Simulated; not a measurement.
A plane-wave DFT run (scalar-relativistic PAW potentials unless the input names others): input and command.

```yaml
crystal:
  lattice:
    - [3.3826817416, 0.0, 0.0]
    - [-1.6913408708, 2.9294883212, 0.0]
    - [0.0, 0.0, 26.7643831719]
  atoms:
    - { symbol: As, position: [0.0, 0.0, 0.3175862468] }
    - { symbol: B, position: [0.3333333333, 0.6666666667, 0.343384974] }
    - { symbol: As, position: [0.3333333333, 0.6666666667, 0.4207811554] }
    - { symbol: B, position: [0.6667697093, 0.3333940201, 0.4462873609] }
    - { symbol: As, position: [0.6736072716, 0.3385026976, 0.5233125195] }
    - { symbol: B, position: [0.0147970564, 0.0112019084, 0.5751073018] }
    - { symbol: Si, position: [0.3467866303, 0.676810302, 0.6070994741], spin: 1.0 }
    - { symbol: F, position: [0.3495511124, 0.6788702659, 0.6664982822] }
basis:
  ecutwfc: "200 eV"
  xc_grid: 4
kpoints:
  mp_grid: { grid: [9, 9, 1] }
hamiltonian:
  xc: r2scan
scf:
  occupations: { method: gaussian, width: 0.05 }
output:
  forces: true
  eigenvalues: true
magnetization:
  spin_polarized: true
efield:
  axis: 3
  dipole_correction: true
  ramp_width: 0.04
```

```bash
dft run input.yaml --threads 4 --pin off --max-ram 10240MiB --backend cpu --events-out ev --progress --plain --runs-dir out
```

Abridged log:
```
Warning: basis.ecutwfc = 200 eV is below the records' recommended 500 eV, and the density's cutoff is lower with it unless basis.ecutrho_ratio is high enough to keep the records' density cutoff: compare with a run at a higher cutoff
Pseudopotentials: kind: paw
Pseudopotential: As, paw, valence charge 15, recommended cutoff 500 eV (meta_gga)
Pseudopotential: B, paw, valence charge 3, recommended cutoff 500 eV (meta_gga)
Pseudopotential: Si, paw, valence charge 4, recommended cutoff 500 eV (meta_gga)
Pseudopotential: F, paw, valence charge 7, recommended cutoff 500 eV (meta_gga)
Functional definition: r2SCAN
Crystal: 8 atoms, lattice volume = 265.222 Å³
Basis set: ecut = 200 eV, 1669 PW (Γ), exchange–correlation on 64×64×500 points (64 copies of the dense FFT grid, shifted against one another)
Bands: 41, of which v1, the nominal top of the filled ones, is band 33 counted from 1 (32 counted from 0)
Symmetry: 1 space group operations
k-points: 41 of 81 (time reversal used)
Initial density: superposition of atomic densities (neutral atoms: chi_scale 0, normalization atom)
Starting moments: Σ|m| = 1 μB on 1 of 8 sites
Initial wavefunctions: pseudopotential atomic-orbital guess
Functional: x = r2scan, c = r2scan; τ floored in thin density (d = 2e-4 eV/Å³)
SCF iter   1: F=—  HF=-16487.260432 eV  |F-HF|=—  |Δ(HF+E_count)|=         —  Δρ=3.11e-2 (↑3.11e-2 ↓3.05e-2) dr2=9.14e0  dr2_τ=1.68e-1  dr2_m=7.21e-2  M=0.154 μB ∫|m|=0.288 μB  β_m=0.30  ethr=3.10e-3  p= 0.000 e·Å  D=-4.52e-6 V/Å  ΔV_dip=0.00 eV  dr2_dipole=4.54e-1  V_vac-E_F(+/−)=6.79/6.79 eV  ⟨swp⟩=7.3  Hψ=14420  notcnv=0  defer=22
efield: sawtooth ramp at fractional position 0.9720 (placed from the atoms, in the widest stretch of the axis that holds none; the zero of the levels goes with the place), width 0.0400; the density the first Hamiltonian is built on has a dipole p =  0.000 e·Å; the dipole correction subtracts the counter field D = -4.52e-6 V/Å, which shifts the + side's vacuum level by +0.00 eV against the − side's; the planar-averaged density in the ramp window peaks in size at 2.1e-5 e/Å³
spin=Collinear: LDOS preconditioning applied to the charge; magnetization (m = ρ↑ − ρ↓) channel mixes plain (no charge-response kernel on spin).
SCF iter   2: F=—  HF=-16484.763025 eV  |F-HF|=—  |Δ(HF+E_count)|=    2.50e0  Δρ=2.03e-2 (↑2.03e-2 ↓1.99e-2) dr2=4.27e0  dr2_τ=5.80e-2  dr2_m=3.81e-2  M=0.154 μB ∫|m|=0.265 μB  β_m=0.30  ethr=3.10e-3  p=-0.022 e·Å  D=-1.47e-2 V/Å  ΔV_dip=0.39 eV  dr2_dipole=3.55e-1  V_vac-E_F(+/−)=7.24/6.84 eV  ⟨swp⟩=2.0  Hψ=7192  notcnv=0  defer=188  κ⁻¹=1.0e0(r=1)
SCF iter   3: F=—  HF=-16483.376230 eV  |F-HF|=—  |Δ(HF+E_count)|=    1.39e0  Δρ=5.90e-3 (↑5.90e-3 ↓5.31e-3) dr2=6.44e-1  dr2_τ=6.16e-3  dr2_m=1.78e-2  M=0.167 μB ∫|m|=0.236 μB  β_m=0.30  ethr=3.10e-3  p=-0.046 e·Å  D=-3.12e-2 V/Å  ΔV_dip=0.83 eV  dr2_dipole=1.40e-1  V_vac-E_F(+/−)=7.57/6.74 eV  ⟨swp⟩=2.5  Hψ=6448  notcnv=0  defer=188  κ⁻¹=1.3e-2(r=2)
SCF iter   4: F=—  HF=-16483.376250 eV  |F-HF|=—  |Δ(HF+E_count)|=   1.97e-5  Δρ=2.52e-3 (↑2.47e-3 ↓2.52e-3) dr2=3.39e-2  dr2_τ=2.56e-4  dr2_m=1.14e-2  M=0.089 μB ∫|m|=0.179 μB  β_m=0.30  ethr=9.91e-4  p=-0.038 e·Å  D=-2.59e-2 V/Å  ΔV_dip=0.69 eV  dr2_dipole=4.34e-3  V_vac-E_F(+/−)=7.15/6.46 eV  ⟨swp⟩=2.2  Hψ=4649  notcnv=0  defer=200  κ⁻¹=5.3e-3(r=3)
SCF iter   5: F=—  HF=-16483.394397 eV  |F-HF|=—  |Δ(HF+E_count)|=   1.81e-2  Δρ=1.96e-3 (↑1.93e-3 ↓1.96e-3) dr2=2.11e-2  dr2_τ=8.03e-5  dr2_m=6.88e-3  M=0.076 μB ∫|m|=0.152 μB  β_m=0.30  ethr=5.22e-5  p=-0.039 e·Å  D=-2.66e-2 V/Å  ΔV_dip=0.71 eV  dr2_dipole=2.65e-3  V_vac-E_F(+/−)=7.12/6.41 eV  ⟨swp⟩=2.1  Hψ=4345  notcnv=0  defer=200  κ⁻¹=3.7e-4(r=4)
SCF iter   6: F=—  HF=-16483.409190 eV  |F-HF|=—  |Δ(HF+E_count)|=   1.48e-2  Δρ=1.34e-3 (↑1.32e-3 ↓1.34e-3) dr2=3.21e-3  dr2_τ=2.81e-5  dr2_m=4.12e-3  M=0.067 μB ∫|m|=0.133 μB  β_m=0.30  ethr=3.25e-5  p=-0.047 e·Å  D=-3.22e-2 V/Å  ΔV_dip=0.86 eV  dr2_dipole=5.76e-4  V_vac-E_F(+/−)=7.02/6.16 eV  ⟨swp⟩=2.1  Hψ=4879  notcnv=0  defer=200  κ⁻¹=3.3e-5(r=5)
SCF iter   7: F=—  HF=-16483.415749 eV  |F-HF|=—  |Δ(HF+E_count)|=   6.56e-3  Δρ=1.05e-3 (↑1.03e-3 ↓1.05e-3) dr2=1.54e-3  dr2_τ=1.41e-5  dr2_m=2.54e-3  M=0.061 μB ∫|m|=0.117 μB  β_m=0.44  ethr=4.94e-6  p=-0.051 e·Å  D=-3.51e-2 V/Å  ΔV_dip=0.94 eV  dr2_dipole=5.15e-4  V_vac-E_F(+/−)=7.02/6.08 eV  ⟨swp⟩=2.0  Hψ=4367  notcnv=0  defer=200
Mixer restart at iter 7: flushing history
spin-set hold released at iteration 7 (site moments contracting): the magnetisation degrees of freedom join the quasi-Newton model from the next iteration; the mixer history was flushed
SCF iter   8: F=—  HF=-16483.421754 eV  |F-HF|=—  |Δ(HF+E_count)|=   6.01e-3  Δρ=7.31e-4 (↑7.10e-4 ↓7.31e-4) dr2=1.23e-3  dr2_τ=7.92e-6  dr2_m=1.22e-3  M=0.056 μB ∫|m|=0.100 μB  β_m=0.30  ethr=2.37e-6  p=-0.053 e·Å  D=-3.61e-2 V/Å  ΔV_dip=0.97 eV  dr2_dipole=4.78e-4  V_vac-E_F(+/−)=7.02/6.06 eV  ⟨swp⟩=2.0  Hψ=4514  notcnv=0  defer=200  κ⁻¹=1.0e0(r=1)
   ...
SCF iter  13: F=—  HF=-16483.427892 eV  |F-HF|=—  |Δ(HF+E_count)|=   6.99e-6  Δρ=3.05e-5 (↑2.19e-5 ↓3.05e-5) dr2=1.47e-5  dr2_τ=2.27e-8  dr2_m=7.56e-7  M=0.095 μB ∫|m|=0.141 μB  β_m=1.20  ethr=2.72e-8  p=-0.063 e·Å  D=-4.31e-2 V/Å  ΔV_dip=1.15 eV  dr2_dipole=2.30e-6  V_vac-E_F(+/−)=7.06/5.91 eV  ⟨swp⟩=2.9  Hψ=5428  notcnv=0  defer=200  κ⁻¹=6.3e-4(r=6)
SCF iter  14: F=—  HF=-16483.427887 eV  |F-HF|=—  |Δ(HF+E_count)|=   5.62e-6  Δρ=1.68e-5 (↑1.59e-5 ↓1.68e-5) dr2=8.75e-6  dr2_τ=9.26e-9  dr2_m=1.21e-7  M=0.100 μB ∫|m|=0.150 μB  β_m=1.20  ethr=2.27e-8  p=-0.063 e·Å  D=-4.31e-2 V/Å  ΔV_dip=1.15 eV  dr2_dipole=1.25e-6  V_vac-E_F(+/−)=7.06/5.91 eV  ⟨swp⟩=3.4  Hψ=6498  notcnv=0  defer=200  κ⁻¹=1.9e-4(r=7)
SCF iter  15: F=—  HF=-16483.427886 eV  |F-HF|=—  |Δ(HF+E_count)|=   2.82e-7  Δρ=1.17e-5 (↑1.17e-5 ↓8.90e-6) dr2=1.01e-6  dr2_τ=6.46e-9  dr2_m=1.48e-7  M=0.104 μB ∫|m|=0.158 μB  β_m=1.20  ethr=1.35e-8  p=-0.063 e·Å  D=-4.30e-2 V/Å  ΔV_dip=1.15 eV  dr2_dipole=7.45e-8  V_vac-E_F(+/−)=7.06/5.92 eV  ⟨swp⟩=3.1  Hψ=6231  notcnv=0  defer=200  κ⁻¹=7.9e-5(r=8)
SCF iter  16: F=—  HF=-16483.427882 eV  |F-HF|=—  |Δ(HF+E_count)|=   4.43e-6  Δρ=8.69e-6 (↑8.69e-6 ↓7.17e-6) dr2=1.98e-7  dr2_τ=3.20e-9  dr2_m=1.18e-7  M=0.104 μB ∫|m|=0.157 μB  β_m=1.20  ethr=1.55e-9  p=-0.063 e·Å  D=-4.29e-2 V/Å  ΔV_dip=1.15 eV  dr2_dipole=1.04e-8  V_vac-E_F(+/−)=7.06/5.92 eV  ⟨swp⟩=2.1  Hψ=5712  notcnv=0  defer=200  κ⁻¹=4.9e-5(r=8)
SCF iter  17: F=—  HF=-16483.427881 eV  |F-HF|=—  |Δ(HF+E_count)|=   1.19e-6  Δρ=3.61e-6 (↑3.50e-6 ↓3.61e-6) dr2=1.52e-7  dr2_τ=5.78e-10  dr2_m=2.19e-8  M=0.101 μB ∫|m|=0.154 μB  β_m=1.20  ethr=1.54e-10  p=-0.063 e·Å  D=-4.29e-2 V/Å  ΔV_dip=1.15 eV  dr2_dipole=2.99e-8  V_vac-E_F(+/−)=7.06/5.92 eV  ⟨swp⟩=15.7  Hψ=17808  notcnv=0  κ⁻¹=1.1e-4(r=8)
SCF iter  18: F=—  HF=-16483.427881 eV  |F-HF|=—  |Δ(HF+E_count)|=   1.57e-8  Δρ=1.84e-6 (↑1.84e-6 ↓1.83e-6) dr2=5.70e-8  dr2_τ=2.23e-10  dr2_m=4.15e-9  M=0.100 μB ∫|m|=0.152 μB  β_m=1.20  ethr=1.54e-10  p=-0.063 e·Å  D=-4.29e-2 V/Å  ΔV_dip=1.15 eV  dr2_dipole=4.75e-9  V_vac-E_F(+/−)=7.06/5.92 eV  ⟨swp⟩=4.0  Hψ=13571  notcnv=0  κ⁻¹=1.1e-4(r=8)
SCF iter  19: F=—  HF=-16483.427880 eV  |F-HF|=—  |Δ(HF+E_count)|=   1.62e-7  Δρ=8.10e-7 (↑8.10e-7 ↓7.78e-7) dr2=4.56e-9  dr2_τ=2.66e-11  dr2_m=1.06e-9  M=0.100 μB ∫|m|=0.152 μB  β_m=1.20  ethr=8.77e-11  p=-0.063 e·Å  D=-4.29e-2 V/Å  ΔV_dip=1.15 eV  dr2_dipole=6.94e-10  V_vac-E_F(+/−)=7.06/5.92 eV  ⟨swp⟩=5.0  Hψ=11162  notcnv=0  κ⁻¹=8.3e-5(r=8)
SCF iter  20: F=-16483.427880 eV  HF=-16483.427880 eV  |F-HF|=9.00e-9  |Δ(HF+E_count)|=   1.82e-9  Δρ=3.04e-7 (↑2.69e-7 ↓3.04e-7) dr2=8.19e-10  dr2_τ=4.14e-12  dr2_m=4.06e-11  M=0.100 μB ∫|m|=0.151 μB  ethr=7.01e-12  p=-0.063 e·Å  D=-4.29e-2 V/Å  ΔV_dip=1.15 eV  dr2_dipole=1.83e-12  V_vac-E_F(+/−)=7.06/5.92 eV  ⟨swp⟩=4.6  Hψ=9059  notcnv=0
WARN: efield: at this solve's end the planar-averaged density reaches 3.46e-5 e/Å³ inside the ramp window [0.9347, 0.0494] (bound 1e-5 e/Å³); the window's nearer edge stands 7.18 Å from this solve's nearest atom along the axis. Its work functions, free energy, forces, stress, dipole, levels and responses can be off, and this figure does not tell by how much. A short vacuum, a low `basis.ecutwfc` or `basis.ecutrho_ratio` and negative occupations (`scf.occupations.method`) can put density there. See the manual's quickstart, § The vacuum guard
SCF 1 converged in 20 iterations: F = -16483.427880 eV  dr2 = 8.19e-10
this state was not tested for a lower state beside it, because the mixer in use, unlike msr1, does not test its closes by its own steps (another_mixer; see scf.mixing.algorithm and scf.lower_state_search)
SCF converged after 20 iterations
Magnetization: 0.1003 μB (32.5501 up, 32.4499 down)
Absolute magnetization: 0.1504 μB (∫|ρ↑−ρ↓|, with the PAW one-centre terms)
Spin contamination: 0.0035 ħ² per cell (⟨S²⟩ above its minimum at these occupations)
Per-site moments (μB) at R_I (Å): [(0.02215944, 0.85447768), (0.00356726, 0.85447768), (0.01060017, 0.85328906), (0.00039970, 0.85042488), (-0.00276185, 0.85042488), (0.00545297, 0.87846539), (-0.00080515, 0.65579033), (-0.00022919, 0.65579033)]
Free energy (F): -16483.427880 eV
Harris-Foulkes:  -16483.427880 eV  (|F-HF|=9.00e-9)
Internal energy: -16483.425085 eV  (E = F + TS)
E sigma→0 (E₀):  -16483.426483 eV
Entropy (-TS):   -0.002796 eV (-0.349 meV/atom)
Fermi energy:    0.079607 eV
Dipole field:    D = -0.042911 V/Å  (p = -0.062895 e·Å, saw-weighted, corrected)
Work function:   Φ+ = 7.0631 eV   Φ− = 5.9167 eV
Levels:          The Fermi level and band energies are counted from a zero that moves with the ramp; work functions are not
Vacuum region:   at the solve's end the planar-averaged density reaches 3.46e-5 e/Å³ inside the ramp window [0.9347, 0.0494] (bound 1e-5 e/Å³)
--- Forces (eV/Å), atoms counted from 1 ---
  atom   1  As     0.00972499     0.00985933     0.22693584
  atom   2  B     -0.00984867    -0.01027429    -0.77651326
  atom   3  As     0.00815094     0.00657073     0.36632722
  atom   4  B     -0.00311626    -0.00269501    -0.06672021
  atom   5  As     0.00420141     0.00532221     0.23083216
  atom   6  B     -0.00837029    -0.00884052    -0.15620598
  atom   7  Si     0.00408151     0.00452499     0.74789656
  atom   8  F     -0.00476864    -0.00451028    -0.57611620
```

Apart from outputs, empty bands and the relaxation, which only the reference makes, the input differs from a reference run on usual settings in basis.ecutwfc: 500 → "200 eV"; basis.xc_grid: not typed → 4. The reference, at the same geometry, ended its own course with largest force 0.714 eV/Å (on an atom or along a direction that it held fixed), no gap on the mesh. This run converged in 20 SCF iterations with an energy at zero smearing 3.4 eV/atom above the reference's, largest force 0.777 eV/Å, no gap on the mesh. Its cutoff is looser than usual, and the result moved.

The run took 22 s on 4 threads of Intel(R) Xeon(R) Platinum 8488C (Sapphire Rapids), with other jobs on the host, peak memory 0.67 GiB.